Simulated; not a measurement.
# TiPbO3: stress in a strained cell, part 2 of 2

Aim: deform TiPbO3 (equal xx and yy strain of +3 %) and compute stress, forces and field gradients with LAPW, PAW and all-electron datasets made for the crystal.

DFT PBEsol; a database cell (COD). «Crystal datasets» are all-electron PAW datasets made for this crystal. Earlier steps stand in the parts before.

### 5 Datasets made for this crystal

File input.yaml:

```yaml
crystal:
  lattice:
    - [4.016176, 0.0, 0.0]
    - [0.0, 4.016176, 0.0]
    - [0.0, 0.0, 4.1499]
  atoms:
    - { symbol: Ti, position: [0.5, 0.5, 0.5382] }
    - { symbol: Pb, position: [0.0, 0.0, 0.0] }
    - { symbol: O, position: [0.5, 0.5, 0.113] }
    - { symbol: O, position: [0.5, 0.0, 0.615] }
    - { symbol: O, position: [0.0, 0.5, 0.615] }
kpoints:
  mp_grid: { grid: [9, 9, 8] }
scf:
  occupations: { method: fermi_dirac, width: 0.03 }
hamiltonian:
  xc: pbesol
  pseudopotentials: { kind: all_electron, datasets: crystal }
output:
  forces: true
  stress: true
  eigenvalues: true
  efg: { contact_densities: true }
```

On the command line:

```console
$ dft run input.yaml --threads 2 --pin off --max-ram 8192MiB --backend cpu --events-out ev --progress --plain --runs-dir out
```

The log of the run:

```text
hamiltonian.pseudopotentials.datasets: crystal makes datasets for this crystal and solves the spheres of its atoms anew in each pass: cutoff 540.0 eV, the density's 2160.0 eV; for an error of 0.50 meV an atom under PBE, 2.5 meV for the cell; an energy difference from a run of another recipe may be off by several times the error for the cell, under r2SCAN by more, where some 0.1 meV an atom stays at smaller errors; O in spheres of 0.826 Å, 6 of its electrons in bands; Ti in spheres of 0.937 Å, 12 of its electrons in bands; Pb in spheres of 1.376 Å, 14 of its electrons in bands
Pb: output.efg is read without spin–orbit coupling, which moves field gradients at and beside such atoms by some per cent and up to a factor of two; PAW files take it under magnetization.noncollinear and magnetization.spin_orbit
Engine: dft
Pseudopotentials: kind: all_electron
Pseudopotential: Ti, paw, valence charge 12, recommended cutoff 540 eV (normal), Koelling and Harmon's equation, gaussian nucleus
Pseudopotential: Pb, paw, valence charge 14, recommended cutoff 540 eV (normal), Koelling and Harmon's equation, gaussian nucleus
Pseudopotential: O, paw, valence charge 6, recommended cutoff 540 eV (normal), Koelling and Harmon's equation, gaussian nucleus
Functional definition: PBEsol
  exchange = pbesol_x
  correlation = pbesol_c
Crystal: 5 atoms, lattice volume = 66.937 Å³
Basis set: ecut = 540 eV, 1887 PW (Γ), exchange–correlation on 64×64×64 points (8 copies of the dense FFT grid, shifted against one another)
Bands: 27, of which v1, the nominal top of the filled ones, is band 22 counted from 1 (21 counted from 0)
Symmetry: 8 space group operations
Space group: P4mm (ITA 99), of the structure as read, at distance tolerance 4.1e-5 Å
k-points: 75 of 648 (time reversal used)
Non-local potential: Ti, projectors of the file, l = 0: 2, l = 1: 2, l = 2: 2
Non-local potential: Pb, projectors of the file, l = 0: 1, l = 1: 1, l = 2: 2
Non-local potential: O, projectors of the file, l = 0: 1, l = 1: 2
PAW form: soft (Blöchl's): semilocal exchange-correlation on the pseudo side does not see the compensation charge
PAW one-centre angular grid: Ti, 590 points (default); XC on its mesh's 1823 points in the sphere
PAW one-centre angular grid: Pb, 590 points (default); XC on its mesh's 1809 points in the sphere
PAW one-centre angular grid: O, 110 points (default); XC on its mesh's 1881 points in the sphere
Initial density: superposition of atomic densities (neutral atoms: chi_scale 0, normalization atom)
Initial wavefunctions: pseudopotential atomic-orbital guess
Functional: x = pbesol(κ = 0.804, μ = 0.12345679012345678), c = pbesol(β = 0.046)
iter 1 solved again at ethr=5.82e-2 eV; its pass at ethr=1.00e-1 eV (dr2=2.56e1 eV) is discarded
SCF iter   1: F=—  HF=-597258.262774 eV  |F-HF|=—  |Δ(HF+E_count)|=         —  Δρ=1.93e-1  dr2=2.57e1  ethr=5.82e-2  ⟨swp⟩=2.0  Hψ=9591  notcnv=0
preconditioner: auto → Resta (q_TF=auto, 2.544 Å⁻¹)  ε∞=5.0  [insulator: Δε(μ)=4.145 eV  Ē_g=13.642 eV  σ=0.030 eV  W_gap=1.00  n_scr=18 (ndim 8)  ℏωp=27.2 eV  f_vac=0.000  D(μ)=0.00/eV (n_scr^D=0)  ε∞_Penn≈5.0]
SCF iter   2: F=—  HF=-597253.084387 eV  |F-HF|=—  |Δ(HF+E_count)|=    5.18e0  Δρ=1.04e-1  dr2=5.72e0  ethr=5.82e-2  ⟨swp⟩=4.6  Hψ=5470  notcnv=0  defer=1
SCF iter   3: F=—  HF=-597252.442037 eV  |F-HF|=—  |Δ(HF+E_count)|=   6.42e-1  Δρ=3.41e-2  dr2=8.72e-1  ethr=1.30e-2  ⟨swp⟩=3.7  Hψ=4593  notcnv=0  defer=4
SCF iter   4: F=—  HF=-597252.243054 eV  |F-HF|=—  |Δ(HF+E_count)|=   1.99e-1  Δρ=2.45e-2  dr2=4.23e-1  ethr=1.98e-3  ⟨swp⟩=4.0  Hψ=4952  notcnv=0  defer=4
SCF iter   5: F=—  HF=-597252.180887 eV  |F-HF|=—  |Δ(HF+E_count)|=   6.22e-2  Δρ=9.01e-3  dr2=6.54e-2  ethr=9.60e-4  ⟨swp⟩=3.9  Hψ=5103  notcnv=0  defer=18
iter 6 solved again at ethr=1.07e-5 eV; its pass at ethr=1.49e-4 eV (dr2=4.71e-3 eV) is discarded
SCF iter   6: F=—  HF=-597252.173496 eV  |F-HF|=—  |Δ(HF+E_count)|=   7.39e-3  Δρ=2.38e-3  dr2=4.41e-3  ethr=1.07e-5  ⟨swp⟩=4.1  Hψ=9367  notcnv=0  defer=83
SCF iter   7: F=—  HF=-597252.173120 eV  |F-HF|=—  |Δ(HF+E_count)|=   3.76e-4  Δρ=1.90e-3  dr2=2.15e-3  ethr=1.00e-5  ⟨swp⟩=4.4  Hψ=5034  notcnv=0  defer=11
SCF iter   8: F=—  HF=-597252.172970 eV  |F-HF|=—  |Δ(HF+E_count)|=   1.50e-4  Δρ=9.92e-4  dr2=7.31e-4  ethr=4.89e-6  ⟨swp⟩=3.8  Hψ=4996  notcnv=0  defer=22
SCF iter   9: F=—  HF=-597252.172868 eV  |F-HF|=—  |Δ(HF+E_count)|=   1.03e-4  Δρ=9.29e-5  dr2=7.80e-6  ethr=1.66e-6  ⟨swp⟩=3.9  Hψ=4289  notcnv=0  defer=22
SCF iter  10: F=—  HF=-597252.172877 eV  |F-HF|=—  |Δ(HF+E_count)|=   9.98e-6  Δρ=3.02e-5  dr2=6.13e-7  ethr=1.77e-8  ⟨swp⟩=3.7  Hψ=4739  notcnv=0  defer=21
SCF iter  11: F=—  HF=-597252.172877 eV  |F-HF|=—  |Δ(HF+E_count)|=   9.09e-8  Δρ=1.61e-5  dr2=2.19e-7  ethr=1.39e-9  ⟨swp⟩=3.5  Hψ=4805  notcnv=0  defer=16
SCF iter  12: F=-597252.172877 eV  HF=-597252.172877 eV  |F-HF|=5.47e-9  |Δ(HF+E_count)|=   4.56e-8  Δρ=4.33e-6  dr2=1.38e-8  ethr=4.97e-10  ⟨swp⟩=3.7  Hψ=4622  notcnv=0  defer=3
SCF 1 converged in 12 iterations: F = -597252.172877 eV  dr2 = 1.38e-8
  Residual-converged pass: ⟨swp⟩=4.3  Hψ=5317  notcnv=0  max |occ|·‖R‖ = 6.6e-6 eV (tolerance 6.7e-6 eV)  dr2=1.45e-8  dr2_onsite=8.63e-9  max |Δocc| = 8.4e-20
SCF converged after 12 iterations
Free energy (F): -597252.172877 eV
Harris-Foulkes:  -597252.172877 eV  (|F-HF|=5.47e-9)
Internal energy: -597252.172877 eV  (E = F + TS)
E sigma→0 (E₀):  -597252.172877 eV
Past the cutoff: the bands carry plane waves up to 1.75 times it, of which those up to 1.5 times it add -0.000132 eV an atom, each by itself; the spheres take 0.000137 eV an atom off the energy for waves past 1.75 times it
By the cutoff:   a pressure is off by up to 0.006 GPa (1.2 times the spheres' own share and the shells' term, over an atom's volume, and 0.004 GPa: a bound that held against runs at twice the plane waves)
Past the cutoffs: a stress includes 0.0012 GPa for waves and charges beyond them, in addition to the slope of what the spheres take
In the spheres:  the bands' charges fall short by 7.8e-8 e at most (sound up to 1e-3)
Fermi energy:    12.290956 eV
--- Per-component energies (eV) ---
  The terms above E_closure are by the made datasets' own strengths, without shells solved beside the bands.
--- Forces (eV/Å), atoms counted from 1 ---
  atom   1  Ti     0.00000000     0.00000000     0.13668100
  atom   2  Pb    -0.00000000     0.00000000    -0.41251937
  atom   3  O      0.00000000     0.00000000     0.16206783
  atom   4  O      0.00000000    -0.00000000     0.05687044
  atom   5  O     -0.00000000    -0.00000000     0.05687044
  max |Σ_I F_I| component: 2.97e-5 eV/Å
--- Stress (GPa, compression-positive) ---
      -11.539247      -0.000000      -0.000000
       -0.000000     -11.539247      -0.000000
       -0.000000      -0.000000      -6.079200
  P = ⅓ Tr σ = -9.7192 GPa (-97.192 kbar)
--- PAW observables at the nuclei: V_zz in 10²¹ V/m², potentials from the cell's mean, atoms counted from 1 ---
  atom   1  Ti V_zz =    -1.048381   η = 0.0000   by run symmetry: allowed
            electrostatic potential = -2527.407467 V   contact ρ = 56691.818552 e/Å³
  atom   2  Pb V_zz =    -4.277880   η = 0.0000   by run symmetry: allowed
            electrostatic potential = -17476.361596 V   contact ρ = 16500589.700400 e/Å³
  atom   3  O  V_zz =    -1.043918   η = 0.0000   by run symmetry: allowed
            electrostatic potential = -625.456660 V   contact ρ = 2146.306987 e/Å³
  atom   4  O  V_zz =    -1.638068   η = 0.8701   by run symmetry: allowed
            electrostatic potential = -625.539016 V   contact ρ = 2145.220346 e/Å³
  atom   5  O  V_zz =    -1.638068   η = 0.8701   by run symmetry: allowed
            electrostatic potential = -625.539016 V   contact ρ = 2145.220346 e/Å³
--- Band table (eV; the first three rows and the last of 75) ---
  k-point 0: bands = ["-45.0080", "-21.4722", "-21.3299", "-21.3299", "-6.0717", "-5.1350", "-5.0132", "-3.9191", "-3.9191", "-3.8993", "-3.8408", "-3.6515", "5.4409", "7.8102", "7.8102", "8.3281", "9.4653", "9.4653", "9.8763", "9.9911", "10.3147", "10.3147", "13.2713", "14.2829"]
  k-point 1: bands = ["-45.0079", "-21.4770", "-21.3297", "-21.3297", "-6.0199", "-5.1210", "-5.0024", "-3.9226", "-3.9226", "-3.8990", "-3.8374", "-3.6675", "5.2398", "7.8256", "7.8256", "8.4201", "9.4024", "9.4024", "9.8046", "9.9619", "10.3416", "10.3416", "13.2721", "14.4102"]
  k-point 2: bands = ["-45.0077", "-21.4886", "-21.3293", "-21.3293", "-5.8893", "-5.0861", "-4.9792", "-3.9310", "-3.9310", "-3.8983", "-3.8292", "-3.7076", "4.8437", "7.8582", "7.8582", "8.2122", "9.2768", "9.2768", "9.8931", "10.1146", "10.3948", "10.3948", "13.2740", "14.7181"]
  k-point 74: bands = ["-45.0056", "-21.5003", "-21.3716", "-21.3716", "-5.1390", "-5.1217", "-5.0013", "-3.8718", "-3.8684", "-3.6806", "-3.5160", "-3.5050", "4.8253", "6.6327", "6.6955", "6.8823", "7.6788", "7.7667", "7.8098", "10.9173", "10.9392", "11.0628", "14.9115", "14.9459"]
```

It took 54 s on 2 threads of Arm Neoverse V2, shared host; peak memory 1.4 GiB.

In short: pressure -9.72 GPa; gap on the k mesh 1.95 eV; largest force 0.413 eV/Å; Vzz Ti1 -1.05 (η = 0.00), Pb2 -4.28 (η = 0.00), O3 -1.04 (η = 0.00), O4 -1.64 (η = 0.87) (10²¹ V/m²).

### 6 Stress and forces compared

Stress (GPa, compression positive):

```csv
method,xx,yy,zz,yz,xz,xy
LAPW,-11.54,-11.54,-6.08,0.00,0.00,0.00
PAW,-11.56,-11.56,-6.05,0.00,0.00,0.00
crystal datasets,-11.54,-11.54,-6.08,0.00,0.00,0.00
```

Forces (eV/Å):

```csv
atom,LAPW x,LAPW y,LAPW z,PAW x,PAW y,PAW z,crystal datasets x,crystal datasets y,crystal datasets z
Ti1,0.000,0.000,0.136,0.000,0.000,0.148,0.000,0.000,0.137
Pb2,0.000,0.000,-0.413,0.000,0.000,-0.415,0.000,0.000,-0.413
O3,0.000,0.000,0.163,0.000,0.000,0.152,0.000,0.000,0.162
O4,0.000,0.000,0.057,0.000,0.000,0.057,0.000,0.000,0.057
O5,0.000,0.000,0.057,0.000,0.000,0.057,0.000,0.000,0.057
```

| method | pressure (GPa) | gap on the k mesh (eV) | largest force (eV/Å) | Vzz Ti1 (10²¹ V/m²) | Vzz Pb2 (10²¹ V/m²) | Vzz O3 (10²¹ V/m²) | SCF cycles, all passes |
| --- | --- | --- | --- | --- | --- | --- | --- |
| LAPW | -9.72 | 1.95 | 0.413 | – | – | – | 12 |
| PAW | -9.73 | 1.95 | 0.415 | -0.83 | -4.31 | -0.99 | 6 |
| crystal datasets | -9.72 | 1.95 | 0.413 | -1.05 | -4.28 | -1.04 | 12 |

### 7 What came out

The summary covers parts 1 to 2.

| quantity | value |
| --- | --- |
| pressure | LAPW -9.72, PAW -9.73, crystal datasets -9.72 GPa |
| largest shear or deviatoric stress (LAPW) | 3.64 GPa |

**Reading.** The largest part of the stress beyond the pressure is 3.64 GPa in size, in the zz component; the atoms are carried along and not relaxed. No run of the undeformed cell stands beside it, so the pressure holds what the given cell had before the change. PAW: stress within 0.03 GPa of LAPW, forces within 12 meV/Å. Crystal datasets: stress within 0.01 GPa of LAPW, forces within 1 meV/Å. Spin-orbit coupling is left out, though the cell holds Pb; in elements this heavy it can shift bands and gaps by tenths of an eV.

These are semilocal Kohn-Sham gaps, which aren't the measured quantity. Such gaps usually fall short of the measured ones; spin-orbit coupling, left out here, narrows gaps with Pb, so the two errors partly cancel.
